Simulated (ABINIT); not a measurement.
# BeSe (F-43m) in ABINIT: settings compared, part 2 of 2

ABINIT 10.8.3 (patched build).

## (4) Single point, BLYP

Contents of run.abi:

```
# Pseudopotentials
pp_dirpath "./"
pseudos "Se.GGA_PBE-JTH.xml, Be.GGA_PBE-JTH.xml"

# Structure
acell 6.7747274576 6.7747274576 6.7747274576
rprim
     0.0000000000     0.7071067812     0.7071067812
     0.7071067812     0.0000000000     0.7071067812
     0.7071067812     0.7071067812     0.0000000000
ntypat 2
znucl 34 4
natom 2
typat 1 2
xcart
     7.1856835889     7.1856835889     7.1856835889
     0.0000000000     0.0000000000     0.0000000000

# Plane-wave basis
ecut 625.861884 eV
pawecutdg 45.0
pawxcdev 0

# k points
kptopt 1
ngkpt 9 9 9
nshiftk 1
shiftk 0.0 0.0 0.0

# Exchange and correlation
ixc -106131

# Bands and occupations
nband 9
occopt 3
tsmear 0.05 eV

# SCF cycle
nstep 100
tolvrs 1.0e-9

# Output
iomode 3
prtwf 0
prtden 0
prteig 0
prtebands 0
enunit 2
```

On the command line:

```
$ abinit run.abi > log 2>&1
```

It converged, with:

```
Free energy                                           : -664.1489 eV
Pressure                                              : 8.5 GPa
Band gap on the k mesh                                : 2.88 eV, indirect (least direct gap 4.90 eV)
Valence electrons inside the program's atomic spheres : Se 4.16; Be 2.56
```

Levels at points of the mesh, in eV from the valence-band top:
| k point | band 2 | band 3 | band 4 | band 5 | band 6 | band 7 | band 8 | band 9 |
| --- | --- | --- | --- | --- | --- | --- | --- | --- |
| (0.00, 0.00, 0.00) | -14.05 | 0.00 | 0.00 | 0.00 | 4.90 | 5.12 | 5.12 | 5.12 |

Caveat: the PAW data sets were made with another functional, which shifts forces and pressure a little; an odd mesh through Γ misses points on the zone boundary, where band edges often lie. BLYP gaps usually lie below the measured ones, often by a third to a half.

## (5) Single point, AM05

Changes to run.abi since step 4:

```diff
@@ -30,3 +30,3 @@
 # Exchange and correlation
-ixc -106131
+ixc -120135
```

Potentials or basis: JTH PAW PBE v2.0.

On the command line:

```
$ abinit run.abi > log 2>&1
```

run.abo:

```text
.Version 10.8.3 of ABINIT
 Symmetries : space group F-4 3 m (#216); Bravais cF (face-center cubic)
================================================================================
 Values of the parameters that define the memory need of the present run
     intxc =       0    ionmov =       0      iscf =      17    lmnmax =       8
     lnmax =       4     mgfft =      30  mpssoang =       2    mqgrid =    3001
     natom =       2  nloc_mem =       2    nspden =       1   nspinor =       1
    nsppol =       1      nsym =      24    n1xccc =       1    ntypat =       2
    occopt =       3   xclevel =       2
       mpw =        1185          nfft =       27000          nkpt =          35
 PAW method is used; the additional fine FFT grid is defined by:
   mgfftf=        45    nfftf =     91125
================================================================================
================================================================================

--------------------------------------------------------------------------------
[... 244 lines left out ...]
- sigma(1 1)= -3.19886534E+00  sigma(3 2)=  0.00000000E+00
- sigma(2 2)= -3.19886534E+00  sigma(3 1)=  0.00000000E+00
- sigma(3 3)= -3.19886534E+00  sigma(2 1)=  0.00000000E+00

== END DATASET(S) ==============================================================
================================================================================

 -outvars: echo values of variables after computation  --------
            acell      6.7747274576E+00  6.7747274576E+00  6.7747274576E+00 Bohr
           etotal     -2.4256908811E+01
            fcart     -1.4052135001E-29 -1.4052135001E-29  4.2156405003E-29
                       1.4052135001E-29  1.4052135001E-29 -4.2156405003E-29
            rprim      0.0000000000E+00  7.0710678120E-01  7.0710678120E-01
                       7.0710678120E-01  0.0000000000E+00  7.0710678120E-01
                       7.0710678120E-01  7.0710678120E-01  0.0000000000E+00
           strten     -1.0872722291E-04 -1.0872722291E-04 -1.0872722291E-04
                       0.0000000000E+00  0.0000000000E+00  0.0000000000E+00
           xangst      3.8024999974E+00  3.8024999974E+00  3.8024999974E+00
                      -9.3238133403E-11 -9.3238344484E-11 -9.3238133403E-11
             xred      7.4999999998E-01  7.4999999998E-01  7.4999999998E-01
                      -1.8390206025E-11 -1.8390122758E-11 -1.8390206025E-11
 Calculation completed.
```

What came out:

```yaml
Free_energy: -660.0641 eV
Pressure: 3.2 GPa
Band_gap_on_the_k_mesh: 2.53 eV, indirect (least direct gap 4.64 eV)
Valence_electrons_inside_the_program's_atomic_spheres: Se 4.12; Be 2.55
```

Caveat: the PAW data sets were made with another functional, which shifts forces and pressure a little; an odd mesh through Γ misses points on the zone boundary, where band edges often lie.

## (6) Single point, revPBE

Changes to run.abi since step 5:

```diff
@@ -30,3 +30,3 @@
 # Exchange and correlation
-ixc -120135
+ixc 14
```

Potentials or basis: JTH PAW PBE v2.0.

On the command line:

```
$ abinit run.abi > log 2>&1
```

Results (log left out):

* Free energy: -663.7088 eV
* Pressure: 7.0 GPa
* Band gap on the k mesh: 2.68 eV, indirect (least direct gap 4.80 eV)
* Valence electrons inside the program's atomic spheres: Se 4.13; Be 2.55

Levels at points of the mesh, in eV from the valence-band top:
| k point | band 3 | band 4 | band 5 | band 6 | band 7 | band 8 |
| --- | --- | --- | --- | --- | --- | --- |
| (0.00, 0.00, 0.00) | 0.00 | 0.00 | 0.00 | 4.80 | 5.06 | 5.06 |

Caveat: the PAW data sets were made with another functional, which shifts forces and pressure a little; an odd mesh through Γ misses points on the zone boundary, where band edges often lie.

## (7) Overview

| level | gap on the mesh (eV) | pressure (GPa) |
| --- | --- | --- |
| PBEsol | 2.46 | 2.9 |
| RPBE | 2.71 | 7.4 |
| BLYP | 2.88 | 8.5 |
| AM05 | 2.53 | 3.2 |
| revPBE | 2.68 | 7.0 |

Alike in all rows: task single point; potentials or basis JTH PAW PBE v2.0; no spin polarisation; cell as given; k mesh 9 × 9 × 9; cutoff (eV) 626; smearing fermi-dirac 0.05 eV.

On the cell as given the gap runs from 2.46 eV (PBEsol) to 2.88 eV (BLYP). The pressure there spans 2.9 GPa (PBEsol) to 8.5 GPa (BLYP); a positive pressure means that this level wants a larger cell, a negative one a smaller.

Caveats: the PAW data sets were made with another functional, which shifts forces and pressure a little; an odd mesh through Γ misses points on the zone boundary, where band edges often lie.

Absolute energies hang on the potentials; compare differences alone.
